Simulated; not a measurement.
# LaN under compression and expansion

```cif
data_structure
_symmetry_space_group_name_H-M 'Fm-3m'
_symmetry_Int_Tables_number 225
_cell_length_a 5.3006
_cell_length_b 5.3006
_cell_length_c 5.3006
_cell_angle_alpha 90.000
_cell_angle_beta 90.000
_cell_angle_gamma 90.000
_cell_volume 148.93
loop_
_atom_site_label
_atom_site_type_symbol
_atom_site_symmetry_multiplicity
_atom_site_Wyckoff_symbol
_atom_site_fract_x
_atom_site_fract_y
_atom_site_fract_z
_atom_site_occupancy
La1 La 4 a 0.00000 0.00000 0.00000 1
N1 N 4 b 0.50000 0.00000 0.00000 1
```

The runs use the primitive cell with vectors (0.000, 2.650, 2.650), (2.650, 0.000, 2.650), (2.650, 2.650, 0.000) Å, to which the k mesh refers.

The cell is the one relaxed in the Materials Project (mp-256), not relaxed further here; entries there can be hypothetical.

Spin–orbit coupling is left out, though it moves levels of the heavy atoms by tenths of an eV or more.

All numbers are computed: DFT, r2SCAN, all-electron LAPW, scalar-relativistic; DFT, r2SCAN, PAW with the program's default frozen-core files, scalar-relativistic.

For LAPW: a Γ-centred 12×12×12 k mesh, Fermi–Dirac smearing of 0.05 eV, basis error target 0.5 meV/atom, no spin polarisation. PAW takes a cutoff of 500 eV at this cell (files made with PBE, cores remade for this functional). The runs share mesh, smearing and spin set-up. Plane-wave (PAW) pressures include the program's estimate of the Pulay term.

The cell above is scaled evenly, with fractional coordinates and shape held.

Q: Estimate the equilibrium volume and bulk modulus that all-electron LAPW gives for this fixed shape.

A: V0 = 18.67 Å³/atom, B0 = 130 GPa, B0′ = 3.9, from a third-order Birch–Murnaghan fit to these pressures:
```tsv
V/V(cell)	V (Å³/atom)	P, LAPW (GPa)	P, PAW (GPa)	free energy over the lowest listed, PAW (meV/atom)
0.9405	17.508	9.46	9.40	32.1
0.9700	18.057	4.64	4.58	8.4
1.0000	18.616	0.38	0.32	0.0
1.0300	19.174	-3.30	-3.36	5.4
1.0600	19.733	-6.46	-6.51	22.8
```

PAW's V0 lies -0.05 % from the all-electron value and its B0 0.1 %. Symmetry fixes shape and coordinates here, so this is the relaxed modulus.

Time and hardware: 10 timed runs behind this (inputs of 2 atoms) took 6.4 to 20 s of wall time each (median 15 s), on one thread (processor not recorded). Launch command: `dft run input.yaml --threads 1 --pin off --max-ram 2048MiB --backend cpu --events-out ev --progress --plain --runs-dir out`. The program was a development build.
